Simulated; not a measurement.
# Electric field gradients in Li2CO3

The cell is an entry of the Crystallography Open Database (COD), ions relaxed with PBE at fixed cell.

Space group C2/c (No. 15); a = 8.3526, b = 4.9735, c = 6.1894 Å, β = 114.68°.

| site | Wyckoff | site symmetry | x | y | z |
| --- | --- | --- | --- | --- | --- |
| Li | 8f | 1 | 0.6976 | 0.9475 | 0.8362 |
| C | 4e | 2 | 0.5000 | 0.5667 | 0.2500 |
| O7 | 4e | 2 | 0.5000 | 0.8240 | 0.2500 |
| O9 | 8f | 1 | 0.1474 | 0.9355 | 0.3126 |

One atom of each set is listed; the run and its k-mesh use a cell of 12 atoms with edges of 4.86, 4.86, 6.19 Å.

All values are calculated (DFT, PBE, plane waves and PAW, scalar-relativistic, 420 eV cutoff, Γ-centred 6×6×4 k-points, Fermi–Dirac smearing 0.02 eV), not measured.

C_Q = eQV_zz/h, which is 24.18 MHz for Q = 1 b and V_zz = 10²¹ V/m²; η = (V_xx − V_yy)/V_zz.

⁷Li: I = 3/2, Q = -40.10 mb; ¹⁷O: I = 5/2, Q = -25.58 mb. Nuclear quadrupole moments: year-2017 set (Pyykkö).

```csv
site,atoms,first shell,"V_xx, V_yy, V_zz (10²¹ V/m²)",η,C_Q (MHz)
Li,4,4 O at 1.89–2.01 Å; also 3 O at 3.09–3.25 Å,"-0.007, -0.074, 0.081",0.83,-0.078
C,2,3 O at 1.28–1.30 Å,"-1.13, -1.51, 2.64",0.14,–
O7,2,"1 C at 1.28 Å, 2 Li at 1.89 Å; also 2 Li at 3.10 Å","0.17, 11.77, -11.94",0.97,7.38
O9,4,"1 C at 1.30 Å, 3 Li at 1.94–2.01 Å; also 2 Li at 3.09–3.25 Å","-0.73, -11.78, 12.51",0.88,-7.74
```

At C V_zz stands upright on the plane through its three neighbours (within 1°).

C has no stable isotope with a ground-state quadrupole moment in the table, so no C_Q is given.

With these PAW files V_zz is typically within 2 to 3 % of all-electron values, but misses above 10 % occur on Li. Where η is near 1 the sign of V_zz means little.

Time and hardware: the run behind this (12 atoms in its input) took 40 s (wall time) on one thread of Arm Neoverse V1. Launch command: `dft run input.yaml --threads 1 --pin off --max-ram 2560MiB --backend cpu --events-out ev --progress --plain --runs-dir out`. The host was shared, so the time is rough. The program was a development build.
